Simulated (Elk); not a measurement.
## Eigenvalues along a path: a virtual crystal with nuclear charges 56.00, 51.00, 77.85

```
cell (Å)
  4.5680 0.0000 0.0000
  -2.2840 3.9560 0.0000
  0.0000 0.0000 4.9864
atom  nuclear charge  fractional position
  1  56.00  0.0000 0.0000 0.0000
  2  51.00  0.6667 0.3333 0.5000
  3  77.85  0.3333 0.6667 0.5000
```

The cell is Materials Project entry mp-8606, used as a structure alone.

Level of theory: DFT with LDA, scalar-relativistic, in Elk 11.2.3 (with local patches); a Γ-centred 8×8×7 k mesh, Fermi–Dirac smearing of 0.054 eV, R·Kmax = 7.5, lmax = 8, sphere radii Ba 2.45, Sb 2.27, Z=77.85 2.45 bohr, no spin polarisation. all-electron APW+lo with Dirac cores.

This run: nuclear charge of Pt moved to 77.85.

Fractional nuclear charges stand for the mean of neighbouring elements (virtual-crystal approximation).

Spin–orbit coupling is left out of the bands (the Dirac cores keep it), which matters for the heavy atoms. Elk's basis wasn't converged run by run.

Path points, in fractions of the reciprocal vectors: Γ (0.000, 0.000, 0.000), M (0.500, 0.000, 0.000), K (0.333, 0.333, 0.000), A (0.000, 0.000, 0.500), L (0.500, 0.000, 0.500), H (0.333, 0.333, 0.500). Levels in eV from the Fermi level; bands 22 to 42, counted from the lowest band of the run. The gap is zero.

```
# k(1/Å) point b22 b23 b24 b25 b26 b27 b28 b29 b30 b31 b32 b33 b34 b35 b36 b37 b38 b39 b40 b41 b42
0.000 Γ -12.70 -12.59 -12.59 -10.09 -3.99 -3.99 -2.57 -2.13 -2.13 -0.87 0.92 1.22 1.22 1.96 4.23 4.23 4.97 4.97 5.15 5.87 5.87
0.159 - -12.69 -12.65 -12.60 -9.99 -4.08 -3.92 -2.53 -2.21 -2.15 -0.84 0.27 1.15 1.54 2.34 4.25 4.25 4.44 4.52 5.30 6.55 6.61
0.318 - -12.77 -12.67 -12.62 -9.73 -4.31 -3.73 -2.44 -2.41 -2.18 -0.71 -0.60 0.88 1.64 3.00 3.77 4.21 4.29 4.70 5.70 6.06 7.32
0.476 - -12.91 -12.65 -12.65 -9.40 -4.55 -3.46 -2.71 -2.30 -2.22 -1.46 -0.44 0.39 1.61 3.32 4.11 4.17 4.34 4.39 6.48 6.64 7.61
0.635 - -13.01 -12.67 -12.64 -9.11 -4.72 -3.18 -2.93 -2.25 -2.23 -2.12 -0.14 -0.09 1.53 3.53 3.70 4.38 4.64 4.87 6.59 7.29 7.58
0.794 M -13.05 -12.68 -12.63 -8.99 -4.77 -3.05 -3.01 -2.39 -2.27 -2.20 -0.30 0.00 1.50 3.26 3.88 4.40 5.20 5.47 5.53 6.95 7.91
0.947 - -13.03 -12.71 -12.63 -8.97 -4.70 -3.09 -3.00 -2.45 -2.19 -2.19 -0.73 0.10 1.82 2.71 3.93 4.97 5.03 5.36 6.11 7.14 7.79
1.100 - -12.98 -12.79 -12.62 -8.91 -4.52 -3.21 -2.87 -2.66 -2.17 -2.08 -1.38 0.40 1.96 2.39 3.62 4.54 5.96 6.24 6.88 7.42 7.48
1.253 K -12.93 -12.86 -12.62 -8.88 -4.40 -3.27 -2.88 -2.71 -2.16 -2.05 -1.66 0.68 1.53 2.76 3.44 4.18 6.40 7.32 7.35 7.50 7.52
1.405 - -12.96 -12.80 -12.62 -8.93 -4.50 -3.21 -2.90 -2.60 -2.16 -2.07 -1.39 0.36 1.97 2.55 3.29 4.70 6.16 6.56 6.78 7.16 7.19
1.558 - -12.95 -12.73 -12.64 -9.13 -4.58 -3.19 -3.02 -2.22 -2.12 -2.03 -0.77 -0.09 2.22 2.77 3.15 5.02 5.36 5.79 6.47 6.65 6.91
1.711 - -12.87 -12.67 -12.66 -9.43 -4.49 -3.49 -2.74 -2.30 -2.15 -1.29 -0.46 0.02 1.93 3.25 3.60 4.16 4.55 5.45 6.01 6.15 7.39
1.864 - -12.76 -12.68 -12.63 -9.75 -4.28 -3.75 -2.44 -2.42 -2.16 -0.72 -0.50 0.75 1.72 3.10 3.74 4.13 4.17 4.95 5.71 5.97 7.03
2.017 - -12.69 -12.64 -12.60 -10.00 -4.07 -3.93 -2.53 -2.21 -2.14 -0.85 0.30 1.14 1.54 2.32 4.24 4.32 4.43 4.48 5.32 6.43 6.65
2.170 Γ -12.70 -12.59 -12.59 -10.09 -3.99 -3.99 -2.57 -2.13 -2.13 -0.87 0.92 1.22 1.22 1.96 4.23 4.23 4.97 4.97 5.15 5.87 5.87
2.296 - -12.74 -12.59 -12.59 -10.02 -4.00 -4.00 -2.58 -2.14 -2.14 -1.06 1.01 1.27 1.27 2.11 4.03 4.03 4.98 4.98 5.36 5.98 5.98
2.422 - -12.85 -12.59 -12.59 -9.82 -4.02 -4.02 -2.63 -2.15 -2.15 -1.42 1.24 1.43 1.43 2.41 3.72 3.72 4.63 4.63 5.85 6.06 6.49
2.548 - -12.97 -12.59 -12.59 -9.59 -4.05 -4.05 -2.80 -2.18 -2.18 -1.66 1.57 1.69 1.69 2.68 3.48 3.48 4.09 4.09 5.17 6.88 7.16
2.674 - -13.06 -12.58 -12.58 -9.41 -4.07 -4.07 -3.00 -2.19 -2.19 -1.73 1.89 2.01 2.01 2.87 3.33 3.33 3.58 3.58 4.65 6.69 7.70
2.800 A -13.09 -12.58 -12.58 -9.34 -4.08 -4.08 -3.09 -2.20 -2.20 -1.74 2.04 2.19 2.19 2.94 3.24 3.24 3.37 3.37 4.45 6.46 7.89
2.958 - -13.06 -12.62 -12.59 -9.33 -4.09 -4.01 -3.13 -2.19 -2.01 -1.74 0.80 1.61 2.47 2.78 3.34 3.35 3.96 4.15 5.05 6.58 7.72
3.117 - -12.99 -12.71 -12.61 -9.31 -4.12 -3.82 -3.19 -2.16 -1.76 -1.54 -0.45 0.73 1.75 3.05 3.67 3.70 4.87 5.36 6.00 6.94 7.33
3.276 - -12.89 -12.81 -12.63 -9.27 -4.19 -3.53 -3.22 -2.12 -1.81 -1.39 -0.94 -0.10 1.19 3.34 4.16 4.24 5.70 5.86 6.40 7.24 7.27
3.435 - -12.90 -12.81 -12.65 -9.22 -4.28 -3.22 -3.22 -2.09 -2.04 -1.78 -0.75 -0.43 0.88 3.62 4.63 4.92 5.64 6.18 6.31 7.25 7.26
3.594 L -12.93 -12.78 -12.66 -9.20 -4.34 -3.22 -3.06 -2.20 -2.08 -1.82 -1.02 -0.25 0.82 3.75 4.79 5.34 5.47 6.30 6.54 6.75 6.85
3.708 - -12.92 -12.78 -12.68 -9.19 -4.41 -3.19 -2.99 -2.20 -2.11 -1.82 -1.07 -0.24 0.87 3.83 4.81 5.39 5.45 6.02 6.56 6.77 7.05
3.823 - -12.90 -12.77 -12.72 -9.15 -4.58 -3.10 -2.84 -2.20 -2.17 -1.83 -1.23 -0.24 0.99 4.05 4.85 5.38 5.52 5.59 6.60 6.70 7.18
3.938 - -12.87 -12.77 -12.76 -9.12 -4.73 -3.00 -2.72 -2.29 -2.05 -1.85 -1.48 -0.23 1.13 4.35 4.87 5.20 5.29 5.73 6.41 6.63 7.16
4.052 H -12.85 -12.80 -12.75 -9.10 -4.78 -2.96 -2.68 -2.33 -1.86 -1.81 -1.77 -0.23 1.20 4.56 4.86 5.02 5.21 5.95 6.12 6.64 7.30
4.205 - -12.87 -12.77 -12.76 -9.13 -4.68 -3.02 -2.78 -2.27 -2.10 -1.84 -1.30 -0.26 1.09 4.21 4.72 5.36 5.40 5.78 6.41 6.58 7.00
4.358 - -12.85 -12.82 -12.70 -9.20 -4.44 -3.14 -3.12 -2.20 -1.98 -1.79 -0.69 -0.49 1.00 3.74 4.28 5.19 5.85 6.12 6.19 6.80 6.84
4.511 - -12.90 -12.79 -12.65 -9.27 -4.23 -3.53 -3.18 -2.16 -1.80 -1.33 -1.00 0.03 1.27 3.34 3.84 4.45 5.54 6.02 6.45 6.97 7.13
4.664 - -12.99 -12.69 -12.61 -9.31 -4.12 -3.83 -3.18 -2.17 -1.76 -1.58 -0.37 0.82 1.81 3.02 3.51 3.80 4.77 5.32 5.93 6.91 7.36
4.816 - -13.07 -12.61 -12.59 -9.33 -4.09 -4.02 -3.13 -2.19 -2.03 -1.75 0.85 1.65 2.50 2.76 3.30 3.37 3.92 4.10 5.01 6.57 7.72
4.969 A -13.09 -12.58 -12.58 -9.34 -4.08 -4.08 -3.09 -2.20 -2.20 -1.74 2.04 2.19 2.19 2.94 3.24 3.24 3.37 3.37 4.45 6.46 7.89
```

The Elk run behind this (3 atoms in its input) needed 4.1 min on one thread of Arm Neoverse N1. Command: `OMP_NUM_THREADS=1 elk`. The host was shared with other jobs, which can slow a run.
